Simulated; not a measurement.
# CuO (P1): further runs

One crystal, CuO, is run at these levels: PBE+U; tasks: band structure.

All numbers are computed with an electronic-structure code; they aren't measurements. Logs are shortened: lines on timing, memory, paths and dates and some standing lists are left out, and cuts for length are marked.

### Step 1. The cell of the first run

The typed cell holds 4 atoms: a = 2.883 Å, b = 2.899 Å, c = 5.178 Å, α = 95.58°, β = 94.58°, γ = 73.84°.

### Step 2. Band structure, PBE+U

Input file input.yaml:

```yaml
crystal:
  lattice:
    - [2.30557528, -1.72961264, 0.07280659]
    - [2.31575566, 1.7435441, 0.04814864]
    - [-0.70809278, -0.03896755, 5.12906913]
  atoms:
    - { symbol: Cu, position: [0.01425322, 0.47964541, 0.06043223] }
    - { symbol: Cu, position: [0.47087971, 0.15406821, 0.47412017] }
    - { symbol: O, position: [0.56926815, 0.29603286, 0.26394272] }
    - { symbol: O, position: [0.44559892, 0.57025351, 0.70150487] }
hamiltonian:
  xc: pbe
  pseudopotentials: { kind: paw }
  hubbard: { sites: [{ species: Cu, l: d, u_eff: 2.0 }] }
kpoints:
  mp_grid: { grid: [10, 10, 5] }
  band_path:
    path:
      - [[0.0, 0.0, 0.5], [0.0, 0.0, 0.0], [-0.5, 0.0, 0.0]]
      - [[-0.5, 0.0, 0.5], [0.0, 0.0, 0.0], [0.0, -0.5, 0.0]]
      - [[0.0, -0.5, 0.5], [0.0, 0.0, 0.0], [-0.5, -0.5, 0.0]]
      - [[-0.5, -0.5, 0.5], [0.0, 0.0, 0.0]]
    npoints: 14
scf:
  occupations: { method: fermi_dirac, width: 0.05 }
  n_extra_bands: 10
output:
  forces: true
  stress: true
  eigenvalues: true
  fatbands: false
  write_density: true
  write_potential: true
  elf: true
  volumetric_format: npy
```

Potentials or basis: built-in PAW.

Run with:

```console
dft run input.yaml --threads 2 --pin off --max-ram 5632MiB --backend cpu --events-out ev --progress --plain --runs-dir out
```

Log:

```text
Warning: RAYON_NUM_THREADS=2 ignored (pool sized by the plan → 2); use --threads N
Cu: projections on atomic orbitals take those of the free atom [Ne] 3s2 3p6 3d10 4s1, of charge +0.00 (hamiltonian.pseudopotentials.projection_atoms); the dataset's partial waves leave at most 2.0e-6 of an orbital's norm unspanned inside its sphere
O: projections on atomic orbitals take those of the free atom [He] 2s2 2p4, of charge +0.00 (hamiltonian.pseudopotentials.projection_atoms); the dataset's partial waves leave at most 1.9e-8 of an orbital's norm unspanned inside its sphere
scf.n_extra_bands = 10 over 25 filled bands (N_el = 50.0): the run solves 35 bands
Engine: dft, x86_64-unknown-linux-gnu
Pseudopotentials: kind: paw
Pseudopotential: Cu, paw, valence charge 19, recommended cutoff 420 eV (normal), Cu.paw
Pseudopotential: O, paw, valence charge 6, recommended cutoff 420 eV (normal), O.paw
Functional definition: PBE
  parameter kappa = 0.804
  parameter beta = 0.06672455060314922
  exchange = pbe_x(kappa = kappa, mu = beta*pi^2/3)
  correlation = pbe_c(beta = beta)
Crystal: 4 atoms, lattice volume = 41.309 Å³
Basis set: ecut = 420 eV, 817 PW (Γ), exchange–correlation on 40×40×72 points (8 copies of the dense FFT grid, shifted against one another)
Bands: 35, of which v1, the nominal top of the filled ones, is band 25 counted from 1 (24 counted from 0)
Symmetry: 1 space group operations
Space group: P1 (ITA 1), of the structure as read, at distance tolerance 3.5e-5 Å
k-points: 252 of 500 (time reversal used)
Non-local potential: Cu, projectors of the file, l = 0: 3, l = 1: 2, l = 2: 3, l = 3: 1
Non-local potential: O, projectors of the file, l = 0: 2, l = 1: 2, l = 2: 1
PAW form: soft (Blöchl's): semilocal exchange-correlation on the pseudo side does not see the compensation charge
PAW one-centre angular grid: Cu, 590 points (default); XC on 64 Gauss nodes
PAW one-centre angular grid: O, 110 points (default); XC on 64 Gauss nodes
Initial density: superposition of atomic densities (chi_scale 0.1, normalization cell, long waves of neutral atoms under a Hubbard term (reshape's long-wave potential 0.16 eV rms, cloud 1.98 Å wide))
Initial wavefunctions: pseudopotential atomic-orbital guess
Functional: x = pbe(κ = 0.804, μ = 0.2195149727645171), c = pbe(β = 0.06672455060314922)
SCF iter   1: F=—  HF=-14372.428269 eV  |F-HF|=—  |Δ(HF+E_count)|=         —  Δρ=1.41e-1  dr2=6.17e0  ethr=3.10e-3  ⟨swp⟩=5.9  Hψ=35551  notcnv=0  defer=5
preconditioner: auto → LDOS  [metal: Δε(μ)=0.042 eV  Ē_g=17.060 eV  σ=0.050 eV  W_gap=0.20  n_scr=18 (ndim 8)  ℏωp=33.7 eV  f_vac=0.018  D(μ)=0.80/eV (n_scr^D=2)  β→1.0]
SCF iter   2: F=—  HF=-14387.930347 eV  |F-HF|=—  |Δ(HF+E_count)|=    1.55e1  Δρ=6.72e-1  dr2=1.46e2  ethr=3.10e-3  ⟨swp⟩=3.9  Hψ=21799  notcnv=0  defer=921  recentre
SCF iter   3: F=—  HF=-14372.140466 eV  |F-HF|=—  |Δ(HF+E_count)|=    1.58e1  Δρ=9.91e-2  dr2=3.09e0  ethr=3.10e-3  ⟨swp⟩=3.1  Hψ=22854  notcnv=0  defer=739
SCF iter   4: F=—  HF=-14371.839341 eV  |F-HF|=—  |Δ(HF+E_count)|=   3.01e-1  Δρ=3.55e-2  dr2=3.58e-1  ethr=3.10e-3  ⟨swp⟩=2.4  Hψ=14854  notcnv=0  defer=873
SCF iter   5: F=—  HF=-14371.798211 eV  |F-HF|=—  |Δ(HF+E_count)|=   4.11e-2  Δρ=1.85e-2  dr2=7.17e-2  ethr=7.16e-4  ⟨swp⟩=3.0  Hψ=16693  notcnv=0  defer=877
SCF iter   6: F=—  HF=-14371.800428 eV  |F-HF|=—  |Δ(HF+E_count)|=   2.22e-3  Δρ=1.45e-2  dr2=6.43e-2  ethr=1.43e-4  ⟨swp⟩=2.6  Hψ=13445  notcnv=0  defer=877
SCF iter   7: F=—  HF=-14371.796978 eV  |F-HF|=—  |Δ(HF+E_count)|=   3.45e-3  Δρ=1.04e-2  dr2=3.38e-2  ethr=1.29e-4  ⟨swp⟩=1.0  Hψ=9983  notcnv=0  defer=877
SCF iter   8: F=—  HF=-14371.793815 eV  |F-HF|=—  |Δ(HF+E_count)|=   3.16e-3  Δρ=2.99e-3  dr2=2.72e-3  ethr=6.77e-5  ⟨swp⟩=1.6  Hψ=8209  notcnv=0  defer=877
SCF iter   9: F=—  HF=-14371.793561 eV  |F-HF|=—  |Δ(HF+E_count)|=   2.54e-4  Δρ=7.84e-4  dr2=1.88e-4  ethr=5.44e-6  ⟨swp⟩=1.0  Hψ=8774  notcnv=0  defer=877
SCF iter  10: F=—  HF=-14371.793550 eV  |F-HF|=—  |Δ(HF+E_count)|=   1.02e-5  Δρ=4.51e-4  dr2=6.13e-5  ethr=3.77e-7  ⟨swp⟩=2.1  Hψ=9781  notcnv=0  defer=877
SCF iter  11: F=—  HF=-14371.793540 eV  |F-HF|=—  |Δ(HF+E_count)|=   1.01e-5  Δρ=1.57e-4  dr2=7.24e-6  ethr=1.23e-7  ⟨swp⟩=1.0  Hψ=7952  notcnv=0  defer=877
SCF iter  12: F=—  HF=-14371.793539 eV  |F-HF|=—  |Δ(HF+E_count)|=   1.04e-6  Δρ=7.79e-5  dr2=1.60e-6  ethr=1.45e-8  ⟨swp⟩=1.8  Hψ=11080  notcnv=0  defer=877
SCF iter  13: F=—  HF=-14371.793539 eV  |F-HF|=—  |Δ(HF+E_count)|=   2.54e-7  Δρ=4.84e-5  dr2=5.65e-7  ethr=3.19e-9  ⟨swp⟩=2.0  Hψ=11740  notcnv=0  defer=877
SCF iter  14: F=—  HF=-14371.793539 eV  |F-HF|=—  |Δ(HF+E_count)|=   1.34e-7  Δρ=2.50e-5  dr2=1.35e-7  ethr=1.13e-9  ⟨swp⟩=2.0  Hψ=11781  notcnv=0  defer=877
SCF iter  15: F=-14371.793539 eV  HF=-14371.793539 eV  |F-HF|=1.91e-8  |Δ(HF+E_count)|=   2.16e-8  Δρ=1.34e-5  dr2=3.26e-8  ethr=2.00e-10  ⟨swp⟩=12.1  Hψ=58752  notcnv=0
SCF 1 converged in 15 iterations: F = -14371.793539 eV  dr2 = 3.26e-8
NSCF: frozen V_eff on 102 k-points
SCF converged after 15 iterations
Free energy (F): -14371.793539 eV
Harris-Foulkes:  -14371.793539 eV  (|F-HF|=1.91e-8)
Internal energy: -14371.775122 eV  (E = F + TS)
E sigma→0 (E₀):  -14371.784330 eV
Entropy (-TS):   -0.018417 eV (-4.604 meV/atom)
Fermi energy:    12.122901 eV
--- Per-component energies (eV) ---
  E_band       = -917.992815
  E_kinetic    = 957.255732
  E_local      = -10551.523287  (includes V_loc(G=0)·N_el)
  E_nonlocal   = 901.110294
  E_hartree    = 4599.603403
  E_xc         = -325.879865
  E_vxc        = -418.475023  (∫ρ·V_xc dr)
  E_hubbard    = 0.960841  (on-site DFT+U / exact-exchange correction)
  E_vhub       = -16.924397  (the Hubbard potential's part of the band-sum identity)
  E_paw        = -3650.932292  (= ΣΔE_a)
  E_vpaw       = -988.641313  (= ΣTr[D̂ρ^β])
  E_aug_tail   = 0.005477  (compensation charges beyond the density's cutoff)
  E_ewald      = -6302.375426
  E_smearing   = -0.018417  (= −TS)
  E_closure    = -0.000000  (closes the sum)
  Σ components = -14371.793539   (vs F -14371.793539, Δ=0.00e0)
--- Forces (eV/Å), atoms counted from 1 ---
  atom   1  Cu     0.08918493     1.27145814    -3.43794497
  atom   2  Cu   -26.72260403    -7.10160616    32.02016221
  atom   3  O     23.14255627     2.27343332   -34.62838882
  atom   4  O      3.49081245     3.55666705     6.04614361
  max |Σ_I F_I| component: 5.04e-5 eV/Å
--- Stress (GPa, compression-positive) ---
       88.610946       9.725578     -78.646075
        9.725576      28.390718       0.873232
      -78.646072       0.873234     177.306094
  P = ⅓ Tr σ = 98.1026 GPa (981.026 kbar)
--- Band table (eV; the first three rows and the last of 252) ---
  k-point 0: bands = ["-102.7973", "-99.5903", "-61.3712", "-60.0566", "-59.3514", "-57.0681", "-57.0193", "-56.9182", "-10.2841", "-6.7921", "1.9495", "2.4543", "2.9249", "5.0384", "6.5837", "6.7542", "7.7883", "8.2163", "9.2453", "9.3347", "9.4393", "10.0141", "10.2852", "11.7740", "12.3136", "12.3790", "13.6533", "18.6346", "18.9014", "24.6663", "27.1031", "28.2930", "28.7183", "29.9822", "30.4025"]
  k-point 1: bands = ["-102.7972", "-99.5902", "-61.3712", "-60.0566", "-59.3514", "-57.0681", "-57.0193", "-56.9182", "-10.2716", "-6.8183", "1.8928", "2.4696", "2.9277", "5.1903", "6.5845", "6.8076", "7.8448", "8.1538", "9.1842", "9.3044", "9.4217", "9.9405", "10.4238", "11.5721", "12.2049", "12.3378", "14.0761", "17.2433", "20.5170", "24.5408", "26.9187", "27.4249", "28.7204", "29.9842", "30.3584"]
  k-point 2: bands = ["-102.7971", "-99.5901", "-61.3712", "-60.0566", "-59.3514", "-57.0681", "-57.0193", "-56.9182", "-10.2508", "-6.8609", "1.8161", "2.4819", "2.9325", "5.4381", "6.5798", "6.9588", "7.9148", "8.0437", "9.0551", "9.2677", "9.4092", "9.7161", "10.7376", "11.3374", "12.0174", "12.3349", "14.7347", "16.1547", "22.1863", "24.2915", "25.5081", "27.4838", "28.3621", "29.9708", "30.1706"]
  k-point 251: bands = ["-102.7959", "-99.5887", "-61.3736", "-60.0665", "-59.3603", "-57.0784", "-57.0290", "-56.9208", "-9.6844", "-6.1900", "1.9415", "2.3880", "2.8275", "5.5052", "5.8911", "6.9641", "7.7192", "8.3278", "8.9598", "9.1217", "9.5551", "9.9291", "10.0985", "10.5548", "11.1054", "12.5507", "16.7765", "18.2137", "19.9579", "21.1874", "22.5158", "25.0279", "25.7529", "27.4427", "29.2843"]
Occupation matrices written to <dir>
```

Wall time 38 s (2 threads of Intel Xeon Platinum 8259CL at 2.50GHz (Skylake/Cascade Lake), shared host); peak memory 0.75 GiB.

What came out:

```yaml
Free_energy: -14371.7935 eV
Pressure: 98.1 GPa
Largest_force: 42.306 eV/Å
Band_gap_on_the_k_mesh: none (metal or under the smearing width)
```

Forces on the atoms (eV/Å):
```
Cu    0.089   1.271  -3.438
Cu  -26.723  -7.102  32.020
O    23.143   2.273 -34.628
O     3.491   3.557   6.046
```

Stress tensor (GPa, compression positive):
```
 88.61   9.73 -78.65
  9.73  28.39   0.87
-78.65   0.87 177.31
```

Levels at the corners of the path, in eV from the Fermi level:
| point | band 21 | band 22 | band 23 | band 24 | band 25 | band 26 | band 27 | band 28 | band 29 | band 30 |
| --- | --- | --- | --- | --- | --- | --- | --- | --- | --- | --- |
| X | -2.71 | -2.45 | -1.34 | -0.79 | -0.17 | 0.23 | 2.76 | 3.83 | 10.45 | 12.07 |
| Γ | -2.68 | -2.11 | -1.84 | -0.35 | 0.19 | 0.26 | 1.53 | 6.51 | 6.78 | 12.54 |
| Y | -2.67 | -2.46 | -2.20 | -1.69 | 0.04 | 0.62 | 4.23 | 5.79 | 6.37 | 10.02 |
| L | -2.60 | -2.35 | -2.01 | -0.96 | -0.72 | 0.08 | 4.97 | 5.76 | 6.95 | 8.31 |
| Γ | -2.68 | -2.11 | -1.84 | -0.35 | 0.19 | 0.26 | 1.53 | 6.51 | 6.78 | 12.54 |
| Z | -2.67 | -2.36 | -1.77 | -1.29 | -0.05 | 0.34 | 4.87 | 5.70 | 7.05 | 9.32 |
| N | -2.67 | -2.29 | -2.00 | -1.18 | -0.17 | 0.56 | 4.49 | 5.65 | 7.21 | 8.32 |
| Γ | -2.68 | -2.11 | -1.84 | -0.35 | 0.19 | 0.26 | 1.53 | 6.51 | 6.78 | 12.54 |
| M | -2.56 | -2.39 | -1.97 | -1.72 | -1.26 | 0.99 | 3.96 | 6.74 | 8.00 | 9.42 |
| R | -2.57 | -2.19 | -2.02 | -1.52 | -1.01 | 0.36 | 4.78 | 5.93 | 7.90 | 9.01 |
| Γ | -2.68 | -2.11 | -1.84 | -0.35 | 0.19 | 0.26 | 1.53 | 6.51 | 6.78 | 12.54 |

Eigenvalues of the final occupation matrices:
```
  site  spin  trace               eigenvalues
site 1     1   4.83  0.91 0.97 0.98 0.99 0.99
site 2     1   4.59  0.72 0.93 0.97 0.98 0.99
```

Caveat: the cell as given lies far from equilibrium; the pressure holds a Pulay correction of +0.9 GPa for the finite cutoff; the run has no spin polarisation; U without spin polarisation on a metal has little footing; forces of over 1 eV/Å show positions far from the minimum, so gaps and moduli don't describe the material at rest.

### Step 3. Band structure, PBE+U

Edit input.yaml of step 2 so:

```diff
@@ -13,3 +13,3 @@
   pseudopotentials: { kind: paw }
-  hubbard: { sites: [{ species: Cu, l: d, u_eff: 2.0 }] }
+  hubbard: { sites: [{ species: Cu, l: d, u_eff: 3.0 }] }
 kpoints:
```

Potentials or basis: built-in PAW.

Run with:

```console
dft run input.yaml --threads 2 --pin off --max-ram 5632MiB --backend cpu --events-out ev --progress --plain --runs-dir out
```

Log:

```text
Warning: RAYON_NUM_THREADS=2 ignored (pool sized by the plan → 2); use --threads N
Cu: projections on atomic orbitals take those of the free atom [Ne] 3s2 3p6 3d10 4s1, of charge +0.00 (hamiltonian.pseudopotentials.projection_atoms); the dataset's partial waves leave at most 2.0e-6 of an orbital's norm unspanned inside its sphere
O: projections on atomic orbitals take those of the free atom [He] 2s2 2p4, of charge +0.00 (hamiltonian.pseudopotentials.projection_atoms); the dataset's partial waves leave at most 1.9e-8 of an orbital's norm unspanned inside its sphere
scf.n_extra_bands = 10 over 25 filled bands (N_el = 50.0): the run solves 35 bands
[... 9 set-up lines as earlier in the session ...]
Crystal: 4 atoms, lattice volume = 41.309 Å³
Basis set: ecut = 420 eV, 817 PW (Γ), exchange–correlation on 40×40×72 points (8 copies of the dense FFT grid, shifted against one another)
[... 48 lines left out ...]
  E_vpaw       = -992.201055  (= ΣTr[D̂ρ^β])
  E_aug_tail   = 0.005477  (compensation charges beyond the density's cutoff)
  E_ewald      = -6302.375426
  E_smearing   = -0.016700  (= −TS)
  E_closure    = -0.000000  (closes the sum)
  Σ components = -14371.323505   (vs F -14371.323505, Δ=0.00e0)
--- Forces (eV/Å), atoms counted from 1 ---
  atom   1  Cu     0.09821482     1.32846919    -3.45674668
  atom   2  Cu   -26.86948251    -7.15524602    32.07281721
  atom   3  O     23.23079648     2.25333283   -34.54586996
  atom   4  O      3.54041741     3.57336709     5.92973210
  max |Σ_I F_I| component: 7.69e-5 eV/Å
--- Stress (GPa, compression-positive) ---
       89.573025       9.426853     -79.081290
        9.426853      28.707734       0.404153
      -79.081294       0.404164     177.618228
  P = ⅓ Tr σ = 98.6330 GPa (986.330 kbar)
--- Band table (eV; the first three rows and the last of 252) ---
  k-point 0: bands = ["-102.7536", "-99.3953", "-61.3305", "-60.0245", "-59.2999", "-56.8652", "-56.8281", "-56.7424", "-10.3115", "-6.8530", "1.8598", "2.1923", "2.6955", "4.8694", "6.1794", "6.4327", "7.5438", "7.9385", "8.9511", "9.0481", "9.1450", "9.8589", "10.1462", "11.6436", "12.1969", "12.2731", "13.6004", "18.6217", "18.9000", "24.6889", "27.1067", "28.3102", "28.7406", "29.9963", "30.4179"]
  k-point 1: bands = ["-102.7535", "-99.3952", "-61.3305", "-60.0245", "-59.2999", "-56.8652", "-56.8281", "-56.7424", "-10.2990", "-6.8788", "1.7966", "2.2135", "2.6984", "5.0004", "6.1790", "6.5089", "7.6030", "7.8782", "8.9288", "9.0047", "9.1217", "9.7512", "10.3012", "11.4496", "12.0937", "12.2049", "14.0332", "17.2262", "20.5163", "24.5631", "26.9223", "27.4371", "28.7435", "29.9998", "30.3797"]
  k-point 2: bands = ["-102.7533", "-99.3951", "-61.3304", "-60.0245", "-59.2999", "-56.8652", "-56.8281", "-56.7424", "-10.2782", "-6.9208", "1.7154", "2.2296", "2.7031", "5.2020", "6.1753", "6.7061", "7.6844", "7.7760", "8.8313", "8.9727", "9.0898", "9.5017", "10.6174", "11.2111", "11.8891", "12.2045", "14.7109", "16.1217", "22.1899", "24.3125", "25.5132", "27.4856", "28.3870", "29.9913", "30.1899"]
  k-point 251: bands = ["-102.7521", "-99.3936", "-61.3330", "-60.0343", "-59.3088", "-56.8755", "-56.8391", "-56.7441", "-9.7323", "-6.2625", "1.7799", "2.2167", "2.7003", "5.1306", "5.6888", "6.7798", "7.4302", "8.0173", "8.6956", "8.8901", "9.2725", "9.6843", "9.8631", "10.3570", "10.9409", "12.4597", "16.7969", "18.2235", "19.9759", "21.1849", "22.5244", "25.0479", "25.7707", "27.4552", "29.2887"]
Occupation matrices written to <dir>
```

bands.tsv:

```text
# k_distance	band_0	band_1	band_2	band_3	band_4	band_5	band_6	band_7	band_8	band_9	band_10	band_11	band_12	band_13	band_14	band_15	band_16	band_17	band_18	band_19	band_20	band_21	band_22	band_23	band_24	band_25	band_26	band_27	band_28	band_29	band_30	band_31	band_32	band_33	band_34
[... 122 lines left out ...]
8.183580	-114.754716	-111.396487	-73.331601	-72.025612	-71.301032	-68.866315	-68.829211	-68.743567	-22.312684	-18.854114	-10.141386	-9.808802	-9.305664	-7.131726	-5.821772	-5.568393	-4.457335	-4.062649	-3.050033	-2.953022	-2.856176	-2.142287	-1.854966	-0.357509	0.195713	0.271941	1.599244	6.620531	6.898911	12.687737	15.105556	16.309067	16.739476	17.995143	18.416789
```

It took 38 s on 2 threads of Intel Xeon Platinum 8259CL at 2.50GHz (Skylake/Cascade Lake), shared host; peak memory 0.74 GiB.

Results:

```
Free energy            : -14371.3235 eV
Pressure               : 98.6 GPa
Largest force          : 42.448 eV/Å
Band gap on the k mesh : none (metal or under the smearing width)
```

Forces in eV/Å, atoms in the order of the input:
```
Cu    0.098   1.328  -3.457
Cu  -26.869  -7.155  32.073
O    23.231   2.253 -34.546
O     3.540   3.573   5.930
```

Levels at the corners of the path, in eV from the Fermi level:
```csv
point,band 21,band 22,band 23,band 24,band 25,band 26,band 27,band 28,band 29,band 30
X,-2.91,-2.54,-1.34,-0.79,-0.18,0.22,2.87,3.91,10.57,12.22
Γ,-2.86,-2.14,-1.85,-0.36,0.20,0.27,1.60,6.62,6.90,12.69
Y,-2.86,-2.57,-2.32,-1.75,0.02,0.65,4.38,5.91,6.48,10.14
L,-2.78,-2.45,-2.10,-0.99,-0.74,0.11,5.10,5.87,7.08,8.43
Γ,-2.86,-2.14,-1.85,-0.36,0.20,0.27,1.60,6.62,6.90,12.69
Z,-2.85,-2.51,-1.89,-1.29,-0.06,0.37,5.00,5.84,7.15,9.45
N,-2.82,-2.43,-2.13,-1.17,-0.20,0.58,4.62,5.79,7.33,8.43
Γ,-2.86,-2.14,-1.85,-0.36,0.20,0.27,1.60,6.62,6.90,12.69
M,-2.70,-2.51,-2.05,-1.80,-1.33,1.02,4.10,6.89,8.12,9.53
R,-2.73,-2.32,-2.14,-1.59,-1.05,0.39,4.92,6.06,8.04,9.13
Γ,-2.86,-2.14,-1.85,-0.36,0.20,0.27,1.60,6.62,6.90,12.69
```

Eigenvalues of the final occupation matrices:
```csv
site,spin,trace,eigenvalues
site 1,1,4.84,0.92 0.97 0.98 0.99 0.99
site 2,1,4.60,0.71 0.93 0.97 0.99 0.99
```

Caveat: the cell as given lies far from equilibrium; the pressure holds a Pulay correction of +0.9 GPa for the finite cutoff; the run has no spin polarisation; U without spin polarisation on a metal has little footing; forces of over 1 eV/Å show positions far from the minimum, so gaps and moduli don't describe the material at rest.

[end of part 1 of 3]
